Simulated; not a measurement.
# SmMn2Ge2 (I4/mmm): band structure with PBE

Aim: the band structure of SmMn2Ge2 with PBE.

Program: an electronic-structure code. These are calculated values, not measurements. Logs are shortened: lines on timing, memory, paths and dates and some standing lists are left out, and cuts for length are marked.

### Step 1. The crystal as given

Symmetry: I4/mmm, No. 139, tetragonal system. Conventional cell: a = 4.134 Å, b = 4.134 Å, c = 11.081 Å, α = 90.00°, β = 90.00°, γ = 90.00°. Sm (site symmetry 4/mmm) is surrounded by 8 Ge at 3.18 Å and 8 Mn at 3.46 Å. Ge (site symmetry 4mm) is surrounded by 1 Ge at 2.52 Å and 4 Mn at 2.56 Å. Mn (site symmetry -4m2) is surrounded by 4 Ge at 2.56 Å and 4 Mn at 2.92 Å.

The cell is a database's computed one.

### Step 2. Band structure, PBE, non-collinear spin, ferromagnetic start, spin-orbit coupling

input.yaml reads:

```yaml
crystal:
  lattice:
    - [-2.0669526445, 2.0669526445, 5.5406980549]
    - [2.0669526445, -2.0669526445, 5.5406980549]
    - [2.0669526445, 2.0669526445, -5.5406980549]
  atoms:
    - { symbol: Sm, position: [0.0, 0.0, 0.0], spin: 5.0, spin_axis: [2.887, 2.887, 2.887] }
    - { symbol: Ge, position: [0.38647877, 0.38647877, 0.0] }
    - { symbol: Ge, position: [0.61352123, 0.61352123, 0.0] }
    - { symbol: Mn, position: [0.25, 0.75, 0.5], spin: 3.999, spin_axis: [2.309, 2.309, 2.309] }
    - { symbol: Mn, position: [0.75, 0.25, 0.5], spin: 3.999, spin_axis: [2.309, 2.309, 2.309] }
hamiltonian:
  xc: pbe
  pseudopotentials: { kind: paw_fr }
magnetization:
  noncollinear: true
  spin_orbit: true
kpoints:
  mp_grid: { grid: [7, 7, 7] }
  band_path:
    path:
      - [[0.0, 0.0, 0.0], [-0.5, 0.5, 0.0], [-0.5, 0.5, -0.0695828304], [-0.2847914152, 0.2847914152, -0.2847914152], [0.0, 0.0, 0.0], [0.5, 0.5, -0.5], [0.2847914152, 0.7152085848, -0.7152085848], [0.0, 0.5, -0.5], [-0.25, 0.75, -0.25], [0.0695828304, 0.9304171696, -0.5], [0.5, 0.5, -0.5]]
      - [[-0.5, 0.5, 0.0], [-0.25, 0.75, -0.25]]
    npoints: 14
scf:
  occupations: { method: fermi_dirac, width: 0.05 }
  n_extra_bands: 12
output:
  forces: true
  stress: true
  eigenvalues: true
  fatbands: true
  write_density: true
  write_potential: true
  elf: true
  volumetric_format: npy
```

Potentials or basis: built-in PAW.

Run with:

```
$ dft run input.yaml --threads 2 --pin off --max-ram 5632MiB --backend cpu --events-out ev --progress --plain --runs-dir out
```

The log of the run:

```text
Warning: output.stress: scf.convergence.dr2_threshold = 1e-7 eV (the SCF's general default) is looser than the 5e-10 eV advised for a printed stress (1e-10 eV for each atom of the cell: 5). What an SCF threshold leaves in a stress goes as its square root, and in the free energy as the threshold itself, and one threshold admits the most on a small cell: of the crystals measured, under no hybrid functional and no lock of the moments, on runs that ended without the residual-converged pass, on stresses that held no estimate of that error, the worst erred by over 100 MPa in a component at 1e-7 eV an atom and by under 5 at 1e-10. Set scf.convergence.dr2_threshold to 5e-10 eV or tighter. The threshold is an SCF's pass mark: one that does not reach it within its budget of iterations ends unconverged, or closes short of it on a stop that the run arms, and scf.convergence.dr2_threshold's page says what that costs each kind of run
Warning: RAYON_NUM_THREADS=2 ignored (pool sized by the plan → 2); use --threads N
Sm: projections on atomic orbitals take those of the free atom [Kr 4d10] 4f6 5s2 5p6 5d0 6s2, of charge +0.00 (hamiltonian.pseudopotentials.projection_atoms); the dataset's partial waves leave at most 1.0e-3 of an orbital's norm unspanned inside its sphere
scf.n_extra_bands = 12 over 74 filled bands (N_el = 74.0): the run solves 86 bands
Engine: dft, x86_64-unknown-linux-gnu
Pseudopotentials: kind: paw_fr
Pseudopotential: Sm, paw_fr, valence charge 16, recommended cutoff 420 eV (normal), Sm.paw#standard-fr
Pseudopotential: Ge, paw_fr, valence charge 14, recommended cutoff 420 eV (normal), Ge.paw#standard-fr
Pseudopotential: Mn, paw_fr, valence charge 15, recommended cutoff 420 eV (normal), Mn.paw#standard-fr
Functional definition: PBE
  parameter kappa = 0.804
  parameter beta = 0.06672455060314922
  exchange = pbe_x(kappa = kappa, mu = beta*pi^2/3)
  correlation = pbe_c(beta = beta)
Crystal: 5 atoms, lattice volume = 94.686 Å³
Basis set: ecut = 420 eV, 1823 PW (Γ), exchange–correlation on 90×90×90 points (8 copies of the dense FFT grid, shifted against one another)
Bands: 86, of which v1, the nominal top of the filled ones, is band 74 counted from 1 (73 counted from 0)
Symmetry: 2 space group operations + 2 with time reversal
Magnetic group: BNS 12.62 (UNI 69), of the structure as read, at distance tolerance 4.6e-5 Å
k-points: 100 of 343 (time reversal used)
Projection manifold: j_resolved (fully-relativistic pseudo-atomic orbitals)
Non-local potential: Sm, projectors of the file, l = 0: 3, l = 1: 4, l = 2: 4, l = 3: 6
Non-local potential: Ge, projectors of the file, l = 0: 2, l = 1: 4, l = 2: 6, l = 3: 2
Non-local potential: Mn, projectors of the file, l = 0: 3, l = 1: 4, l = 2: 6, l = 3: 2
PAW form: soft (Blöchl's): semilocal exchange-correlation on the pseudo side does not see the compensation charge
PAW one-centre angular grid: Sm, 590 points (default); XC on 64 Gauss nodes
PAW one-centre angular grid: Ge, 590 points (default); XC on 64 Gauss nodes
PAW one-centre angular grid: Mn, 590 points (default); XC on 64 Gauss nodes
Initial density: superposition of atomic densities (chi_scale 0.1, normalization cell, long waves kept (reshape's long-wave potential 0.01 eV rms))
Starting moments: Σ|m| = 12.998 μB on 3 of 5 sites
Initial wavefunctions: pseudopotential atomic-orbital guess
Functional: x = pbe(κ = 0.804, μ = 0.2195149727645171), c = pbe(β = 0.06672455060314922)
SCF iter   1: F=—  HF=-24645.151273 eV  |F-HF|=—  |Δ(HF+E_count)|=         —  Δρ=3.41e-1  dr2=1.49e2  dr2_m=1.63e1  ethr=3.10e-3  |M|=1.24e1 ∫|m|=1.28e1 μB  |m|>n=0.0e0 m-floor=0.0e0 τ_xc=3.1e-14 mc-row=0.0e0  β_m=0.30  ⟨swp⟩=6.2  Hψ=37222  notcnv=0
[... 111 lines left out ...]
at 1 of the mixer's solves, the last at iteration 97, it left a direction of its history that read negative out of its fit and stepped the other way along it
The SCF converged. Along the directions that its mixing steps explored, a Ritz value of the dielectric operator 1 − χ₀K read negative at each of the last 4 readings (its real part and the size of its imaginary part sum to between -0.0090 and -0.0088).
SCF 1 converged in 108 iterations: F = -24642.885500 eV  dr2 = 8.83e-9
NSCF: frozen V_eff on 156 k-points
No search for a lower state was made along the close's negative reading: none is made under non-collinear spin (following: noncollinear; scf.lower_state_search in the input reference).
SCF converged after 108 iterations
Magnetization: |M| = 10.7389 μB,  M = (+7.5879, +7.5879, -0.4127) μB
Absolute magnetization: 11.4639 μB (∫|m|, with the PAW one-centre terms)
Moment direction: turned by 0.6498 rad
  site 0: m = (+3.8367, +3.8367, -0.2185) μB, |m| = 5.4303 μB  (R = 1.31 Å)
  site 1: m = (-0.0746, -0.0746, +0.0039) μB, |m| = 0.1056 μB  (R = 1.04 Å)
  site 2: m = (-0.0746, -0.0746, +0.0039) μB, |m| = 0.1056 μB  (R = 1.04 Å)
  site 3: m = (+1.8613, +1.8613, -0.0960) μB, |m| = 2.6340 μB  (R = 1.06 Å)
  site 4: m = (+1.8613, +1.8613, -0.0960) μB, |m| = 2.6340 μB  (R = 1.06 Å)
Free energy (F): -24642.885500 eV
Harris-Foulkes:  -24642.885500 eV  (|F-HF|=6.08e-10)
Internal energy: -24642.781362 eV  (E = F + TS)
E sigma→0 (E₀):  -24642.833431 eV
Entropy (-TS):   -0.104137 eV (-20.827 meV/atom)
Fermi energy:    12.854781 eV
--- Per-component energies (eV) ---
  E_band       = -682.705327
  E_kinetic    = 1166.706541
  E_local      = -10008.695770  (includes V_loc(G=0)·N_el)
  E_nonlocal   = 1723.133674
  E_hartree    = 4247.054616
  E_xc         = -554.655724
  E_vxc        = -612.680668  (∫ρ·V_xc dr)
  E_paw        = -12877.199568  (= ΣΔE_a)
  E_vpaw       = -1445.273450  (= ΣTr[D̂ρ^β])
  E_aug_tail   = 0.000577  (compensation charges beyond the density's cutoff)
  E_ewald      = -8339.125708
  E_smearing   = -0.104137  (= −TS)
  E_closure    = -0.000000  (closes the sum)
  Σ components = -24642.885500   (vs F -24642.885500, Δ=0.00e0)
--- Forces (eV/Å), atoms counted from 1 ---
  atom   1  Sm    -0.00000000     0.00000000     0.00000000
  atom   2  Ge    -0.00008278    -0.00008278    -1.32362558
  atom   3  Ge     0.00008278     0.00008278     1.32362558
  atom   4  Mn     0.00010412    -0.00010412     0.00000000
  atom   5  Mn    -0.00010412     0.00010412    -0.00000000
  max |Σ_I F_I| component: 2.78e-17 eV/Å
--- Stress (GPa, compression-positive) ---
       -6.606152      -0.000985       0.001656
       -0.000985      -6.606152       0.001656
        0.001782       0.001782      -3.053040
  P = ⅓ Tr σ = -5.4218 GPa (-54.218 kbar)
--- Band table (eV; the first three rows and the last of 100) ---
  k-point 0: bands = ["-67.4876", "-67.4756", "-64.5911", "-64.5777", "-36.8047", "-36.7852", "-36.3621", "-36.3006", "-35.8493", "-35.8174", "-33.6885", "-33.6557", "-33.3387", "-33.2656", "-32.9880", "-32.9601", "-26.9096", "-24.4413", "-11.5303", "-11.5185", "-11.4943", "-11.4874", "-11.4630", "-11.4606", "-11.4537", "-11.4510", "-10.9602", "-10.9493", "-10.9318", "-10.9315", "-10.8795", "-10.8774", "-10.8757", "-10.8663", "-10.8641", "-10.8599", "-10.8599", "-10.8546", "-8.5655", "-7.9652", "-5.4074", "-4.5781", "-4.0030", "-3.6660", "2.3007", "2.3153", "5.6342", "5.6871", "7.6011", "7.9194", "9.8254", "9.8281", "10.1667", "10.3979", "11.1348", "11.1464", "11.1534", "11.2027", "11.2363", "11.2423", "11.8065", "11.8604", "12.0065", "12.0626", "12.0660", "12.2695", "12.3311", "12.3346", "12.3721", "12.4786", "12.5062", "12.6675", "12.7267", "12.7884", "12.7983", "12.8781", "13.2828", "13.3628", "13.5069", "14.1066", "14.1082", "14.7957", "14.8193", "14.8713", "14.8714", "15.2223"]
  k-point 1: bands = ["-67.4864", "-67.4768", "-64.5898", "-64.5789", "-36.8056", "-36.7844", "-36.3498", "-36.3133", "-35.8508", "-35.8162", "-33.6891", "-33.6553", "-33.3240", "-33.2808", "-32.9896", "-32.9586", "-26.9070", "-24.4379", "-11.5303", "-11.5185", "-11.4941", "-11.4872", "-11.4627", "-11.4605", "-11.4538", "-11.4512", "-10.9602", "-10.9492", "-10.9318", "-10.9315", "-10.8788", "-10.8770", "-10.8763", "-10.8664", "-10.8627", "-10.8609", "-10.8595", "-10.8545", "-8.5762", "-7.9867", "-5.4191", "-4.6111", "-4.0653", "-3.6807", "2.6175", "2.6440", "5.6057", "5.6351", "7.9049", "8.2092", "9.3866", "9.9086", "10.2486", "10.3341", "10.5184", "10.5472", "11.0066", "11.1376", "11.1447", "11.2505", "11.3604", "11.6566", "11.7157", "11.8934", "12.1518", "12.1587", "12.2844", "12.3911", "12.4215", "12.4420", "12.5042", "12.6268", "12.6751", "12.8434", "12.8802", "13.0907", "13.2916", "13.4580", "13.5904", "13.6484", "13.8705", "14.0709", "14.4772", "14.6720", "14.9720", "15.6141"]
  k-point 2: bands = ["-67.4839", "-67.4793", "-64.5869", "-64.5818", "-36.8077", "-36.7826", "-36.3418", "-36.3221", "-35.8539", "-35.8134", "-33.6904", "-33.6543", "-33.3150", "-33.2909", "-32.9933", "-32.9553", "-26.9012", "-24.4305", "-11.5301", "-11.5182", "-11.4941", "-11.4874", "-11.4627", "-11.4603", "-11.4532", "-11.4506", "-10.9601", "-10.9490", "-10.9333", "-10.9329", "-10.8773", "-10.8768", "-10.8760", "-10.8651", "-10.8614", "-10.8610", "-10.8588", "-10.8548", "-8.5981", "-8.0271", "-5.4453", "-4.6706", "-4.1605", "-3.7100", "3.2171", "3.2230", "5.6186", "5.6247", "8.1567", "8.4567", "9.2715", "9.4304", "9.9185", "9.9897", "10.1516", "10.4900", "10.7317", "10.8719", "10.8885", "11.0708", "11.2452", "11.3951", "11.5481", "11.7865", "11.7938", "12.1424", "12.2903", "12.3428", "12.4094", "12.4290", "12.5972", "12.6379", "12.8056", "12.8316", "12.8486", "12.8881", "12.9780", "13.1443", "13.2241", "13.6469", "13.9602", "14.1152", "14.3648", "14.5102", "15.1507", "16.0270"]
  k-point 99: bands = ["-67.4870", "-67.4762", "-64.5904", "-64.5784", "-36.8037", "-36.7861", "-36.3591", "-36.3038", "-35.8479", "-35.8191", "-33.6868", "-33.6572", "-33.3353", "-33.2693", "-32.9868", "-32.9617", "-26.9081", "-24.4393", "-11.5302", "-11.5183", "-11.4944", "-11.4876", "-11.4628", "-11.4603", "-11.4539", "-11.4515", "-10.9600", "-10.9491", "-10.9324", "-10.9319", "-10.8788", "-10.8776", "-10.8752", "-10.8669", "-10.8630", "-10.8597", "-10.8592", "-10.8544", "-8.5745", "-7.9768", "-5.4249", "-4.6010", "-4.0333", "-3.6911", "3.1024", "3.1110", "4.1721", "4.2612", "8.8434", "9.7539", "9.7842", "9.8949", "10.2448", "10.2765", "10.4636", "10.7734", "10.9750", "11.0114", "11.1176", "11.3259", "11.4867", "11.6420", "11.7325", "11.9133", "11.9985", "12.0885", "12.2618", "12.3866", "12.4801", "12.5808", "12.6484", "12.6975", "12.7608", "12.8135", "12.9181", "12.9843", "13.1974", "14.0636", "14.2239", "14.3427", "14.5225", "14.7373", "14.8207", "15.4165", "15.4647", "15.5085"]
```

It took 19 min on 2 threads of Intel Xeon 6975P-C (Granite Rapids), shared host; peak memory 2.1 GiB.

Results:

```yaml
Free_energy: -24642.8855 eV
Pressure: -5.4 GPa
Band_gap_on_the_k_mesh: none (metal or under the smearing width)
Net_moment: 10.74 μB per cell
Absolute_moment: 11.46 μB per cell
```

Levels at the corners of the path, in eV from the Fermi level:
```csv
point,band 73,band 74,band 75,band 76,band 77,band 78
Γ,-0.13,-0.07,-0.06,0.02,0.43,0.51
X,-0.20,-0.12,-0.07,-0.04,0.02,0.14
Y,-0.20,-0.12,-0.07,-0.03,0.03,0.13
S,-0.07,-0.03,-0.02,0.17,0.31,0.43
Γ,-0.13,-0.07,-0.06,0.02,0.43,0.51
Z,-0.06,-0.06,-0.05,0.14,0.22,0.74
S1,-0.07,-0.03,-0.02,0.17,0.31,0.43
N,-0.02,0.01,0.06,0.27,0.45,0.70
P,-0.17,-0.15,-0.05,-0.04,0.02,0.20
Y1,-0.20,-0.13,-0.06,-0.03,0.02,0.15
Z,-0.06,-0.06,-0.05,0.14,0.22,0.74
X,-0.20,-0.12,-0.07,-0.04,0.02,0.14
P,-0.17,-0.15,-0.05,-0.04,0.02,0.20
```

Moments on the atoms (μB; x, y, z):
```
Sm   3.62  3.62 -0.21
Ge  -0.05 -0.05  0.00
Ge  -0.05 -0.05  0.00
Mn   1.76  1.76 -0.09
Mn   1.76  1.76 -0.09
```

Caveat: the magnetic or orbital state may not be the lowest; without U or exact exchange the f levels are misplaced, which can close gaps and shift moments and volumes; the thresholds are loose for stress. The state reached can hang on the start; a lower one may exist.
